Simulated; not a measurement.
# TiTe2 (P-3m1): settings compared, part 2 of 2

Earlier steps stand in the parts before.

### Step 5. Band structure, r2SCAN, spin-orbit coupling, no magnetisation

input.yaml reads:

```yaml
crystal:
  lattice:
    - [3.777, 0.0, 0.0]
    - [-1.8885, 3.2709779501, 0.0]
    - [0.0, 0.0, 6.498]
  atoms:
    - { symbol: Te, position: [0.3333333333, 0.6666666667, 0.7372] }
    - { symbol: Te, position: [0.6666666667, 0.3333333333, 0.2628] }
    - { symbol: Ti, position: [0.0, 0.0, 0.0] }
hamiltonian:
  xc: r2scan
  pseudopotentials: { kind: paw_fr }
magnetization:
  noncollinear: true
  spin_orbit: true
kpoints:
  mp_grid: { grid: [6, 6, 3] }
  band_path:
    path:
      - [[0.0, 0.0, 0.0], [0.5, 0.0, 0.0], [0.3333333333, 0.3333333333, 0.0], [0.0, 0.0, 0.0], [0.0, 0.0, 0.5], [0.5, 0.0, 0.5], [0.3333333333, 0.3333333333, 0.5], [0.0, 0.0, 0.5]]
      - [[0.5, 0.0, 0.5], [0.5, 0.0, 0.0]]
      - [[0.3333333333, 0.3333333333, 0.0], [0.3333333333, 0.3333333333, 0.5]]
    npoints: 14
scf:
  occupations: { method: fermi_dirac, width: 0.05 }
  n_extra_bands: 7
output:
  forces: true
  stress: true
  eigenvalues: true
  fatbands: true
```

Started as:

```bash
dft run input.yaml --threads 2 --pin off --max-ram 5632MiB --backend cpu --events-out ev --progress --plain --runs-dir out
```

Wall time 45 s (2 threads of Intel Xeon 6975P-C (Granite Rapids), shared host); peak memory 1.2 GiB.

It converged, with:

```yaml
Free_energy: -16472.9220 eV
Pressure: 1.0 GPa
Largest_force: 0.235 eV/Å
Band_gap_on_the_k_mesh: none (metal or under the smearing width)
```

Forces on the atoms (eV/Å):
```
Te   0.000  0.000  0.235
Te   0.000  0.000 -0.235
Ti   0.000  0.000  0.000
```

Stress tensor (GPa, compression positive):
```
1.15 0.00 0.00
0.00 1.15 0.00
0.00 0.00 0.58
```

Levels at the corners of the path, in eV from the Fermi level:
| point | band 40 | band 41 | band 42 | band 43 | band 44 | band 45 | band 46 | band 47 | band 48 | band 49 |
| --- | --- | --- | --- | --- | --- | --- | --- | --- | --- | --- |
| Γ | -0.03 | 0.39 | 0.39 | 0.40 | 0.40 | 0.45 | 0.45 | 1.00 | 1.00 | 1.30 |
| M | -2.65 | -1.99 | -1.99 | -1.32 | -1.32 | 0.05 | 0.05 | 1.21 | 1.21 | 1.60 |
| K | -2.79 | -2.56 | -2.56 | -2.42 | -2.42 | 1.09 | 1.09 | 1.45 | 1.45 | 1.52 |
| Γ | -0.03 | 0.39 | 0.39 | 0.40 | 0.40 | 0.45 | 0.45 | 1.00 | 1.00 | 1.30 |
| A | -1.73 | 0.29 | 0.29 | 0.39 | 0.39 | 0.40 | 0.40 | 0.97 | 0.97 | 1.12 |
| L | -2.24 | -1.34 | -1.34 | -0.68 | -0.68 | -0.22 | -0.22 | 1.20 | 1.20 | 1.57 |
| H | -3.44 | -2.00 | -2.00 | -1.91 | -1.91 | 1.05 | 1.05 | 1.09 | 1.09 | 1.12 |
| A | -1.73 | 0.29 | 0.29 | 0.39 | 0.39 | 0.40 | 0.40 | 0.97 | 0.97 | 1.12 |
| L | -2.24 | -1.34 | -1.34 | -0.68 | -0.68 | -0.22 | -0.22 | 1.20 | 1.20 | 1.57 |
| M | -2.65 | -1.99 | -1.99 | -1.32 | -1.32 | 0.05 | 0.05 | 1.21 | 1.21 | 1.60 |
| K | -2.79 | -2.56 | -2.56 | -2.42 | -2.42 | 1.09 | 1.09 | 1.45 | 1.45 | 1.52 |
| H | -3.44 | -2.00 | -2.00 | -1.91 | -1.91 | 1.05 | 1.05 | 1.09 | 1.09 | 1.12 |

Caveat: the PAW data sets come from PBE, with cores solved anew for the run's functional, which leaves a small shift of forces and pressure.

### Step 6. Band structure, HF

input.yaml, as its differences from that of step 5:

```diff
@@ -10,9 +10,6 @@
 hamiltonian:
-  xc: r2scan
-  pseudopotentials: { kind: paw_fr }
-magnetization:
-  noncollinear: true
-  spin_orbit: true
+  xc: hf
+  pseudopotentials: { kind: paw }
 kpoints:
-  mp_grid: { grid: [6, 6, 3] }
+  mp_grid: { grid: [4, 4, 2] }
   band_path:
@@ -22,3 +19,3 @@
       - [[0.3333333333, 0.3333333333, 0.0], [0.3333333333, 0.3333333333, 0.5]]
-    npoints: 14
+    npoints: 4
 scf:
@@ -30,2 +27,6 @@
   eigenvalues: true
-  fatbands: true
+  fatbands: false
+  write_density: true
+  write_potential: true
+  elf: true
+  volumetric_format: npy
```

Potentials or basis: built-in PAW.

Started as:

```bash
dft run input.yaml --threads 2 --pin off --max-ram 5632MiB --backend cpu --events-out ev --progress --plain --runs-dir out
```

It took 88 s on 2 threads of Intel Xeon 6975P-C (Granite Rapids), shared host; peak memory 1.1 GiB.

Results (log left out):

| Quantity | Value |
| --- | --- |
| Free energy | -16312.1033 eV |
| Pressure | 9.7 GPa |
| Largest force | 0.779 eV/Å |
| Band gap on the k mesh | 4.29 eV, indirect (least direct gap 5.12 eV) |
| Band gap along the path | 4.29 eV, indirect (least direct gap 5.12 eV) |

Forces in eV/Å, atoms in the order of the input:
```
Te   0.000  0.000  0.779
Te   0.000  0.000 -0.779
Ti   0.000  0.000  0.000
```

Stress tensor (GPa, compression positive):
```
12.08  0.00  0.00
 0.00 12.08  0.00
 0.00  0.00  5.01
```

Levels at the corners of the path, in eV from the valence-band top:
```tsv
point	band 19	band 20	band 21	band 22	band 23	band 24	band 25	band 26
Γ	-4.73	-0.69	0.00	0.00	5.12	5.12	5.59	7.44
M	-5.54	-5.04	-4.82	-3.35	4.46	6.28	6.53	7.89
K	-6.94	-5.31	-5.06	-5.06	5.72	5.72	6.50	7.45
Γ	-4.73	-0.69	0.00	0.00	5.12	5.12	5.59	7.44
A	-4.65	-4.65	-0.38	-0.38	5.22	5.22	6.48	8.02
L	-5.41	-5.16	-3.06	-2.72	4.29	5.92	7.27	7.91
H	-7.26	-6.33	-4.50	-4.50	6.67	6.67	6.78	7.09
A	-4.65	-4.65	-0.38	-0.38	5.22	5.22	6.48	8.02
L	-5.41	-5.16	-3.06	-2.72	4.29	5.92	7.27	7.91
M	-5.54	-5.04	-4.82	-3.35	4.46	6.28	6.53	7.89
K	-6.94	-5.31	-5.06	-5.06	5.72	5.72	6.50	7.45
H	-7.26	-6.33	-4.50	-4.50	6.67	6.67	6.78	7.09
```

Caveat: the k mesh is coarse (spacing up to 0.48 Å⁻¹), so the values aren't converged, least of all with exact exchange; spin-orbit coupling is left out, which moves the levels of the heavy elements; the PAW data sets come from PBE, with cores solved anew for the run's functional, which leaves a small shift of forces and pressure; the thresholds are loose for stress.

### Step 7. The runs side by side

| level | spin | k mesh | cutoff (eV) | points for each segment of the path | mesh quality | gap on the mesh (eV) | pressure (GPa) | largest force (eV/Å) |
| --- | --- | --- | --- | --- | --- | --- | --- | --- |
| revPBE | off | 8 × 8 × 4 | 420 | 14 | not flagged | none | 2.3 | 0.07 |
| BLYP | off | 8 × 8 × 4 | 420 | 14 | not flagged | none | 5.2 | 0.04 |
| r2SCAN | off | 8 × 8 × 4 | 500 | 14 | not flagged | none | 0.9 | 0.22 |
| r2SCAN | SOC, no magnetisation | 6 × 6 × 3 | 500 | 14 | not flagged | none | 1.0 | 0.24 |
| HF | off | 4 × 4 × 2 | 420 | 4 | coarse | 4.29 | 9.7 | 0.78 |

Alike in all rows: task band structure; potentials or basis built-in PAW; cell as given; smearing fermi-dirac 0.05 eV.

Caveats: some runs use coarse meshes; the PAW data sets come from PBE, with cores solved anew for the run's functional, which leaves a small shift of forces and pressure; spin-orbit coupling is left out, which moves the levels of the heavy elements (some runs); this functional lacks dispersion, which binds the layers, so the pressure and a relaxed spacing across them are unreliable (some runs); the thresholds are loose for stress (some runs).

Total energies depend on the potentials used, so only differences within one code and one set of settings carry meaning.
